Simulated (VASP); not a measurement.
**CuPt: relaxation of cell and atoms with PBEsol**

Crystal: CuPt.

```
Pt Cu
1.0
     1.36230    0.78652    4.24445
    -1.36230    0.78652    4.24445
     0.00000   -1.57305    4.24445
Pt Cu
1 1
Direct
  0.50000 0.50000 0.50000
  0.00000 0.00000 0.00000
```

The cell comes from a database or a generator and needn't be the stable form of this composition.

```yaml
Program: VASP 6.6.1
Task: relaxation of cell and atoms
Functional: PBEsol
Potentials_or_basis: VASP PAW PBE potentials, release 64 (Pt, Cu)
Cutoff: 600 eV
k_mesh: 10 × 10 × 10
Occupations: fermi-dirac, width 0.05 eV
Spin: no spin polarisation
Ladder: gaps
Further_INCAR_settings: ALGO = Fast; EDIFF = 1e-07; IBRION = 2; EDIFFG = -0.01; NSW = 40; ISIF = 3
```

```
Relaxed volume                         : 13.42 Å³/atom
Relaxed cell                           : a = 4.538 Å, b = 4.538 Å, c = 4.538 Å, α = 34.57°, β = 34.57°, γ = 34.57°
Space group after relaxing (to 0.05 Å) : R-3m (No. 166)
Energy gained by relaxing              : 4.0 meV/atom
Ionic steps                            : 6
Pressure after relaxing                : 0.0 GPa
Band gap on the k mesh                 : none (metal or under the smearing width)
```

The path:
| step | energy change (eV) | largest force (eV/Å) | pressure (GPa) | volume (Å³) |
| --- | --- | --- | --- | --- |
| 1 | 0.0000 | 0.0000 | -3.74 | 27.29 |
| 2 | 0.0096 | 0.0000 | 7.49 | 26.05 |
| 3 | -0.0069 | 0.0000 | 0.36 | 26.78 |
| 4 | -0.0080 | 0.0000 | 0.15 | 26.82 |
| 5 | -0.0080 | 0.0000 | 0.11 | 26.83 |
| 6 | -0.0080 | 0.0000 | 0.04 | 26.83 |

Final structure:
```
Pt Cu
1.0
     1.34804    0.77829    4.26222
    -1.34804    0.77829    4.26222
     0.00000   -1.55658    4.26222
Pt Cu
1 1
Cartesian
  0.0000 0.0000 6.3933
  0.0000 0.0000 0.0000
```

Levels at points of the mesh, in eV from the Fermi level:
| k point | band 9 | band 10 | band 11 | band 12 | band 13 | band 14 |
| --- | --- | --- | --- | --- | --- | --- |
| (0.00, 0.00, 0.00) | -1.82 | -0.41 | -0.41 | -0.36 | 5.72 | 15.34 |
| (0.50, 0.00, 0.00) | -1.42 | 0.45 | 0.95 | 3.40 | 6.37 | 8.73 |
| (0.50, 0.50, 0.00) | -0.55 | -0.23 | 0.48 | 1.72 | 5.27 | 8.56 |
| (0.50, 0.50, 0.50) | -1.94 | -1.94 | -1.09 | -1.09 | 12.18 | 15.56 |

It took 3.2 min on 1 thread of Intel(R) Xeon(R) 6975P-C (Granite Rapids) (shared host), peak memory 0.28 GiB.

Caveat: the PAW data sets were made with another functional, which shifts forces and pressure a little. Spin-orbit coupling is left out, which matters for the levels of Pt.
